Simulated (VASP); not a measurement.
# MoSe2 (P6_3/mmc) in VASP: further runs

The runs below take MoSe2 through relaxation of cell and atoms, with PBEsol+rVV10, RPBE+D3, RPBE+D3(BJ).

All numbers are computed with VASP 6.6.1; they aren't measurements. Logs are shortened: lines on timing, memory, paths and dates and some standing lists are left out, and cuts for length are marked.

**1. The crystal as given**

It takes space group P6_3/mmc (No. 194, hexagonal). The conventional cell has a = 3.288 Å, b = 3.288 Å, c = 12.900 Å, α = 90.00°, β = 90.00°, γ = 120.00°. Mo (site symmetry -6m2) is surrounded by 6 Se at 2.49 Å. Around Se (site symmetry 3m) lie 3 Mo at 2.49 Å.

**2. Relaxation of cell and atoms, PBEsol+rVV10**

Contents of INCAR:

```
  ALGO = Normal
  BPARAM = 20.0
  CPARAM = 0.0093
  EDIFF = 1E-6
  EDIFFG = -0.01
  ENCUT = 600
  GGA = PS
  IBRION = 2
  ISIF = 3
  ISMEAR = -1
  IVDW_NL = 2
  LASPH = True
  LCHARG = False
  LREAL = False
  LUSE_VDW = True
  LWAVE = False
  NELM = 60
  NSW = 40
  PREC = Accurate
  SIGMA = 0.05
```

Contents of KPOINTS:

```
k-points
0
Gamma
  9 9 2
```

Contents of POSCAR:

```
MoSe2
1.0
    3.2880000000      0.0000000000      0.0000000000
   -1.6440000000      2.8474915276      0.0000000000
    0.0000000000      0.0000000000     12.9000000000
Mo Se
2 4
Direct
    0.6666666667      0.3333333333      0.7500000000
    0.3333333333      0.6666666667      0.2500000000
    0.6666666667      0.3333333333      0.3750000000
    0.3333333333      0.6666666667      0.8750000000
    0.6666666667      0.3333333333      0.1250000000
    0.3333333333      0.6666666667      0.6250000000
```

Potentials or basis: VASP PAW PBE potentials, release 64 (Mo_sv, Se).

Started as:

```console
> cat potpaw_PBE.64/Mo_sv/POTCAR potpaw_PBE.64/Se/POTCAR > POTCAR
> mpirun -np 1 vasp_std > vasp.out
```

OUTCAR:

```text
BPARAM = 20.0
   EDIFF = 1E-6
   EDIFFG = -0.01
   ENCUT = 600
   GGA = PS
   IBRION = 2
   ISIF = 3
   ISMEAR = -1
   IVDW_NL = 2
   LASPH = True
   LREAL = False
   NELM = 60
   NSW = 40
   PREC = Accurate

 ion  position               nearest neighbor table
   1  0.667  0.333  0.750-   4 2.49   6 2.49   4 2.49   6 2.49   4 2.49   6 2.49
   2  0.333  0.667  0.250-   3 2.49   5 2.49   3 2.49   5 2.49   3 2.49   5 2.49
   3  0.667  0.333  0.375-   2 2.49   2 2.49   2 2.49
   4  0.333  0.667  0.875-   1 2.49   1 2.49   1 2.49
   5  0.667  0.333  0.125-   2 2.49   2 2.49   2 2.49
   6  0.333  0.667  0.625-   1 2.49   1 2.49   1 2.49

  LATTYP: Found a hexagonal cell.
 ALAT       =     3.2880000000
 C/A-ratio  =     3.9233576642

  Lattice vectors:

 A1 = (   3.2880000000,   0.0000000000,   0.0000000000)
 A2 = (  -1.6440000000,   2.8474915276,   0.0000000000)
 A3 = (   0.0000000000,   0.0000000000,  12.9000000000)

Analysis of symmetry for initial positions (statically):
=====================================================================
 Subroutine PRICEL returns:
 Original cell was already a primitive cell.

 Routine SETGRP: Setting up the symmetry group for a
 hexagonal supercell.

 Subroutine GETGRP returns: Found 24 space group operations
 (whereof 12 operations were pure point group operations)
 out of a pool of 24 trial point group operations.

The static configuration has the point symmetry D_3d.
 The point group associated with its full space group is D_6h.

Analysis of symmetry for dynamics (positions and initial velocities):
=====================================================================
 Subroutine PRICEL returns:
 Original cell was already a primitive cell.

 Routine SETGRP: Setting up the symmetry group for a
 hexagonal supercell.

 Subroutine GETGRP returns: Found 24 space group operations
 (whereof 12 operations were pure point group operations)
 out of a pool of 24 trial point group operations.

The dynamic configuration has the point symmetry D_3d.
 The point group associated with its full space group is D_6h.

 Subroutine INISYM returns: Found 24 space group operations
 (whereof 12 operations are pure point group operations),
 and found     1 'primitive' translations

----------------------------------------------------------------------------------------

                                     Primitive cell

  volume of cell :     120.7769

  direct lattice vectors                    reciprocal lattice vectors
     3.288000000  0.000000000  0.000000000     0.304136253  0.175593148  0.000000000
    -1.644000000  2.847491528  0.000000000     0.000000000  0.351186295  0.000000000
     0.000000000  0.000000000 12.900000000     0.000000000  0.000000000  0.077519380

  length of vectors
     3.288000000  3.288000000 12.900000000     0.351186295  0.351186295  0.077519380

  position of ions in fractional coordinates (direct lattice)
     0.666666667  0.333333333  0.750000000
     0.333333333  0.666666667  0.250000000
     0.666666667  0.333333333  0.375000000
     0.333333333  0.666666667  0.875000000
     0.666666667  0.333333333  0.125000000
     0.333333333  0.666666667  0.625000000

  ion indices of the primitive-cell ions
   primitive index   ion index
                 1           1
                 2           2
                 3           3
                 4           4
                 5           5
                 6           6

----------------------------------------------------------------------------------------

 KPOINTS: k-points

Automatic generation of k-mesh.
 Grid dimensions read from file:
 generate k-points for:    9    9    2

 Generating k-lattice:

  Cartesian coordinates                     Fractional coordinates (reciprocal lattice)
     0.033792917  0.019510350  0.000000000     0.111111111  0.000000000  0.000000000
     0.000000000  0.039020699  0.000000000     0.000000000  0.111111111  0.000000000
     0.000000000  0.000000000  0.038759690     0.000000000  0.000000000  0.500000000

  Length of vectors
     0.039020699  0.039020699  0.038759690

  Shift w.r.t. Gamma in fractional coordinates (k-lattice)
     0.000000000  0.000000000  0.000000000

 Subroutine IBZKPT returns following result:
 ===========================================

 Found     24 irreducible k-points:

 Following reciprocal coordinates:
            Coordinates               Weight
  0.000000  0.000000  0.000000      1.000000
  0.111111  0.000000  0.000000      6.000000
  0.222222 -0.000000  0.000000      6.000000
  0.333333  0.000000  0.000000      6.000000
  0.444444 -0.000000  0.000000      6.000000
  0.111111  0.111111  0.000000      6.000000
[... 16 lines left out ...]
  0.333333  0.222222  0.500000     12.000000
  0.333333  0.333333  0.500000      2.000000
   k-points           NKPTS =     24   k-points in BZ     NKDIM =     24   number of bands    NBANDS=     31
   number of dos      NEDOS =    301   number of ions     NIONS =      6
   total plane-waves  NPLWV =  84672
   dimension x,y,z NGX =    28 NGY =   28 NGZ =  108
   dimension x,y,z NGXF=    56 NGYF=   56 NGZF=  216
   ions per type =               2   4
   NGX,Y,Z   is equivalent  to a cutoff of  14.16, 14.16, 13.92 a.u.
   NGXF,Y,Z  is equivalent  to a cutoff of  28.31, 28.31, 27.84 a.u.
 SYSTEM =  unknown system
   PREC   = accura    normal or accurate (medium, high low for compatibility)
   ISTART =      0    job   : 0-new  1-cont  2-samecut
   ICHARG =      2    charge: 1-file 2-atom 10-const
   ISPIN  =      1    spin polarized calculation?
   LNONCOLLINEAR =      F non collinear calculations
   LSORBIT =      F    spin-orbit coupling
   LASPH  =      T    aspherical Exc in radial PAW
   ENCUT  =  600.0 eV  44.10 Ry    6.64 a.u.   6.57  6.57 25.76*2*pi/ulx,y,z
   NELM   =     60;   NELMIN=  2; NELMDL= -5     # of ELM steps
   EDIFF  = 0.1E-05   stopping-criterion for ELM
   LREAL  =      F    real-space projection
   EDIFFG = -.1E-01   stopping-criterion for IOM
   NSW    =     40    number of steps for IOM
   IBRION =      2    ionic relax: 0-MD 1-quasi-New 2-CG
   NFREE  =      1    steps in history (QN), initial steepest desc. (CG)
   ISIF   =      3    stress and relaxation
   ISYM   =      2    0-nonsym 1-usesym 2-fastsym
   POTIM  = 0.5000    time-step for ionic-motion
   TEBEG  =    0.0;   TEEND  =   0.0 temperature during run
   PSTRESS=    0.0 pullay stress
   NELECT =      52.0000    total number of electrons
   NUPDOWN=      -1.0000    fix difference up-down
   EMIN   =  10.00;   EMAX   =-10.00  energy-range for DOS
   EFERMI =   0.00;   METHOD = LEGACY
   ISMEAR =    -1;   SIGMA  =   0.05  broadening in eV -4-tet -1-fermi 0-gaus
   EFERMI_NEDOS =   21; number of points for ismear=-14 and -15
   IALGO  =     38    algorithm
   IMIX   =      4    mixing-type and parameters
     AMIX     =   0.40;   BMIX     =  1.00
     AMIX_MAG =   1.60;   BMIX_MAG =  1.00
  volume/ion in A,a.u.               =      20.13       135.84
  Fermi-wavevector in a.u.,A,eV,Ry     =   1.236179  2.336039 20.791580  1.528138
  Thomas-Fermi vector in A             =   2.370798
   LORBIT       =      0    0 simple, 1 ext, 2 COOP (PROOUT), +10 PAW based schemes
   GGA     = PS    functional components
   LHFCALC =     F    Hartree Fock is set to
   AEXX    =    0.0000 exact exchange contribution
   IVDW_NL    =     2    kernel type
   BPARAM     =20.0000
   IVDW    =     0    specifies the selected vdW correction
   LEPSILON=     F    determine dielectric tensor
   LRPA    =     F    only Hartree local field effects (RPA)
 conjugate gradient relaxation of ions
 non-spin polarized calculation
  energy-cutoff  :      600.00
  volume of cell :      120.78
 maximum number of plane-waves:      4085
 NGX is ok and might be reduce to    28
   NGX = 13   NGY = 13   NGZ = 51

--------------------------------------- Ionic step        1  -------------------------------------------

 number of electron      52.0000000 magnetization

 Free energy of the ion-electron system (eV)
  ---------------------------------------------------
  ext. energy  EPLUGINS =         0.00000000
  ---------------------------------------------------
  free energy    TOTEN  =       -42.70723200 eV

  energy without entropy =      -42.70722352  energy(sigma->0) =      -42.70722776

------------------------ aborting loop because EDIFF is reached ----------------------------------------

  FORCE on cell =-STRESS in cart. coord.  units (eV):
  Direction    XX          YY          ZZ          XY          YZ          ZX
  --------------------------------------------------------------------------------------
  -------------------------------------------------------------------------------------
  Total        0.8556658      0.8556658      5.2405809      0.0000000      0.0000000      0.0000000
  in kB       11.3509134     11.3509134     69.5194062      0.0000000      0.0000000      0.0000000
  external PRESSURE =      30.7404110 kB  Pullay stress =       0.0000000 kB
[... 101 lines left out ...]
  FREE ENERGIE OF THE ION-ELECTRON SYSTEM (eV)
  ---------------------------------------------------
  free  energy   TOTEN  =       -42.7772759577 eV

  energy  without entropy=      -42.7772720254  energy(sigma->0) =      -42.77727399

[... ionic steps 4 to 10 ...]

--------------------------------------- Ionic step       11  -------------------------------------------

 number of electron      52.0000001 magnetization

------------------------ aborting loop because EDIFF is reached ----------------------------------------

  FORCE on cell =-STRESS in cart. coord.  units (eV):
  Direction    XX          YY          ZZ          XY          YZ          ZX
  --------------------------------------------------------------------------------------
  -------------------------------------------------------------------------------------
  Total        0.1599850      0.1599850      0.3481330      0.0000000      0.0000000      0.0000000
  in kB        2.1569607      2.1569607      4.6936216      0.0000000      0.0000000      0.0000000
  external PRESSURE =       3.0025143 kB  Pullay stress =       0.0000000 kB
[... 65 lines left out ...]
  energy  without entropy=      -42.8003344957  energy(sigma->0) =      -42.80033837

--------------------------------------- Ionic step       13  -------------------------------------------

 number of electron      52.0000000 magnetization

 Free energy of the ion-electron system (eV)
  ---------------------------------------------------
  ext. energy  EPLUGINS =         0.00000000
  ---------------------------------------------------
  free energy    TOTEN  =       -42.80045977 eV

  energy without entropy =      -42.80045218  energy(sigma->0) =      -42.80045598

 E-fermi :   6.8780     XC(G=0): -10.9630

 val. band max:        6.5038887996   @ k =   0.0000   0.0000   0.0000
 cond. band min:       7.3823569555   @ k =   0.2222   0.1111   0.0000
 fundamental gap:      0.8784681559
 Fermi energy:         6.8780043392

 k-point     1 :       0.0000    0.0000    0.0000
  band No.  band energies     occupation
      1     -54.5507      2.00000
      2     -54.5507      2.00000
      3     -28.7664      2.00000
      4     -28.7663      2.00000
      5     -28.5478      2.00000
      6     -28.5478      2.00000
[... 838 lines left out ...]
  FREE ENERGIE OF THE ION-ELECTRON SYSTEM (eV)
  ---------------------------------------------------
  free  energy   TOTEN  =       -42.8004597695 eV

  energy  without entropy=      -42.8004521842  energy(sigma->0) =      -42.80045598

 reached required accuracy - stopping structural energy minimisation
```

Run time: 18 min. Hardware: 1 thread of AMD EPYC 9R45 (Zen 5), shared host; peak memory 0.61 GiB.

What came out:

* Free energy: -42.8005 eV
* Relaxed volume: 19.82 Å³/atom
* Relaxed cell: a = 3.266 Å, b = 3.266 Å, c = 12.872 Å, α = 90.00°, β = 90.00°, γ = 120.00°
* Space group after relaxing (to 0.05 Å): P6_3/mmc (No. 194)
* Energy gained by relaxing: 15.5 meV/atom
* Ionic steps: 13
* Pressure after relaxing: 0.0 GPa
* Largest force after relaxing: 0.005 eV/Å
* Band gap on the k mesh: 0.88 eV, indirect (least direct gap 1.49 eV)

Forces in eV/Å, atoms in the order of the input:
```
Mo   0.000  0.000  0.000
Mo   0.000  0.000  0.000
Se   0.000  0.000  0.005
Se   0.000  0.000  0.005
Se   0.000  0.000 -0.005
Se   0.000  0.000 -0.005
```

Stress tensor (GPa, compression positive):
```
-0.05  0.00  0.00
 0.00 -0.05  0.00
 0.00  0.00  0.03
```

Step by step:
```tsv
step	energy change (eV)	largest force (eV/Å)	pressure (GPa)	volume (Å³)
1	0.0000	0.8860	3.07	120.78
2	0.1190	1.0450	-7.47	127.60
3	-0.0700	0.0811	-1.36	123.29
4	-0.0701	0.1017	-1.24	123.22
5	-0.0862	0.0554	-0.08	121.32
6	-0.0862	0.0547	-0.07	121.30
7	-0.0871	0.0548	-0.07	121.12
8	-0.0894	0.0534	0.01	120.56
9	-0.0924	0.0516	0.15	119.46
10	-0.0896	0.0432	0.58	117.24
11	-0.0929	0.0559	0.30	118.84
12	-0.0931	0.0258	-0.22	118.97
13	-0.0932	0.0048	-0.02	118.92
```

Final structure:
```xyz
6
Lattice="3.2661 0.0000 0.0000 -1.6331 2.8285 0.0000 0.0000 0.0000 12.8723" Properties=species:S:1:pos:R:3 pbc="T T T"
Mo    1.6331    0.9428    9.6543
Mo    0.0000    1.8857    3.2181
Se    1.6331    0.9428    4.8866
Se    0.0000    1.8857   11.3227
Se    1.6331    0.9428    1.5496
Se    0.0000    1.8857    7.9858
```

Caveat: the PAW data sets were made with another functional, which shifts forces and pressure a little; an odd mesh through Γ misses points on the zone boundary, where band edges often lie.

**3. Relaxation of cell and atoms, RPBE+D3**

Contents of INCAR:

```
  PREC = Accurate
  ENCUT = 600
  EDIFF = 1E-6
  ISMEAR = -1
  SIGMA = 0.05
  LREAL = False
  LASPH = True
  NELM = 100
  ALGO = Fast
  ISIF = 3
  LWAVE = False
  LCHARG = False
  GGA = RP
  IVDW = 11
  IBRION = 2
  NSW = 40
  EDIFFG = -0.005
```

Contents of KPOINTS:

```
Automatic mesh
0
Gamma
  9 9 2
```

POSCAR is that of step 2.

Potentials or basis: VASP PAW PBE potentials, release 64 (Mo_sv, Se).

Started as:

```console
> cat potpaw_PBE.64/Mo_sv/POTCAR potpaw_PBE.64/Se/POTCAR > POTCAR
> mpirun -np 1 vasp_std > vasp.out
```

Run time: 14 min. Hardware: 1 thread of AMD EPYC 9R45 (Zen 5), shared host; peak memory 0.33 GiB.

Results (log left out):

* Free energy: -40.1081 eV
* Relaxed volume: 20.85 Å³/atom
* Relaxed cell: a = 3.322 Å, b = 3.322 Å, c = 13.087 Å, α = 90.00°, β = 90.00°, γ = 120.00°
* Space group after relaxing (to 0.05 Å): P6_3/mmc (No. 194)
* Energy gained by relaxing: 31.0 meV/atom
* Ionic steps: 19
* Pressure after relaxing: 0.0 GPa
* Largest force after relaxing: 0.004 eV/Å
* Band gap on the k mesh: 0.99 eV, indirect (least direct gap 1.37 eV)
* Dispersion energy per atom: -0.470 eV

Forces on the atoms (eV/Å):
```
Mo   0.000  0.000  0.000
Mo   0.000  0.000  0.000
Se   0.000  0.000  0.004
Se   0.000  0.000  0.004
Se   0.000  0.000 -0.004
Se   0.000  0.000 -0.004
```

The path:
```csv
step,energy change (eV),largest force (eV/Å),pressure (GPa),volume (Å³)
1,0.0000,1.2517,7.50,120.78
2,0.4251,1.7121,-10.65,137.97
3,-0.1841,0.0022,-0.44,126.46
4,-0.1844,0.0414,-0.18,126.23
5,-0.1844,0.0623,-0.05,126.12
6,-0.1849,0.0454,0.04,125.86
7,-0.1850,0.0340,0.09,125.68
8,-0.1853,0.0084,-0.17,125.79
9,-0.1853,0.0037,-0.16,125.78
10,-0.1854,0.0022,-0.15,125.70
11,-0.1858,0.0035,-0.11,125.49
12,-0.1857,0.0136,-0.06,125.05
13,-0.1859,0.0075,-0.09,125.33
14,-0.1860,0.0151,0.02,125.16
15,-0.1860,0.0155,0.03,125.14
16,-0.1860,0.0178,0.06,125.09
17,-0.1860,0.0174,0.06,125.12
18,-0.1860,0.0013,-0.01,125.07
19,-0.1860,0.0044,0.02,125.09
```

Final structure:
```
Mo Se
1.0
     3.32213    0.00000    0.00000
    -1.66107    2.87705    0.00000
     0.00000    0.00000   13.08719
Mo Se
2 4
Cartesian
  1.6611 0.9590 9.8154
  0.0000 1.9180 3.2718
  1.6611 0.9590 4.9429
  0.0000 1.9180 11.4865
  1.6611 0.9590 1.6007
  0.0000 1.9180 8.1443
```

Levels at points of the mesh, in eV from the valence-band top:
```tsv
k point	band 22	band 23	band 24	band 25	band 26	band 27	band 28	band 29	band 30	band 31
(0.00, 0.00, 0.00)	-1.49	-1.49	-0.96	-0.82	0.00	2.42	2.42	2.48	2.48	2.59
(0.00, 0.00, 0.50)	-1.51	-1.51	-1.51	-0.17	-0.17	2.44	2.44	2.44	2.44	2.69
```

Caveat: the PAW data sets were made with another functional, which shifts forces and pressure a little; an odd mesh through Γ misses points on the zone boundary, where band edges often lie.

(Part 1 of 2 ends here.)
